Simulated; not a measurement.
Crystal: TiSi.

```
Ti Si
1.0
     3.79895    0.00000    0.00000
     0.00000    1.80670    2.13948
     0.00000   -1.80670    2.13948
Ti Si
1 1
Direct
  0.00000 0.04484 0.04484
  0.50000 0.55666 0.55666
```

The cell comes from a database or a generator and needn't be the stable form of this composition.

* Program: an electronic-structure code
* Task: relaxation of cell and atoms
* Functional: r2SCAN
* Potentials or basis: built-in PAW
* Cutoff: 500 eV (not typed: the program's choice for these potentials)
* k mesh: 7 × 10 × 10
* Occupations: fermi-dirac, width 0.05 eV
* Spin: no spin polarisation

At the start: volume 14.68 Å³/atom.

**Question.** Where does the relaxation end?

**Answer.** It ends after 6 steps and the volume is 14.40 Å³/atom (-2.0 %); space group Cmmm (No. 65, to 0.05 Å).

The path:
| step | energy change (eV) | largest force (eV/Å) | volume (Å³) |
| --- | --- | --- | --- |
| 1 | 0.0000 | 0.0466 | 29.37 |
| 2 | -0.0056 | 0.0384 | 28.77 |
| 3 | -0.0065 | 0.0242 | 28.80 |
| 4 | -0.0070 | 0.0013 | 28.81 |
| 5 | -0.0070 | 0.0006 | 28.79 |
| 6 | -0.0068 | 0.0005 | 28.79 |

Final structure:
```
Ti Si
1.0
     3.81597    0.00000    0.00000
     0.00000    1.80616    2.08883
     0.00000   -1.80616    2.08883
Ti Si
1 1
Direct
  0.00000 0.05080 0.05080
  0.50000 0.55070 0.55070
```

Caveat: the plane-wave basis is chosen anew once the cell has moved, so the energies of steps on either side of that aren't comparable; the PAW data sets come from PBE, with cores solved anew for the run's functional, which leaves a small shift of forces and pressure.

Run time: the r2SCAN cell relaxation behind this (2 atoms in its input) needed 16 s on 2 threads of Intel Xeon 6975P-C (Granite Rapids), with a peak memory of 0.53 GiB. Launch command: `dft run input.yaml --threads 2 --pin off --max-ram 5632MiB --backend cpu --events-out ev --progress --plain --runs-dir out`. The host was shared, and the program was a development build.
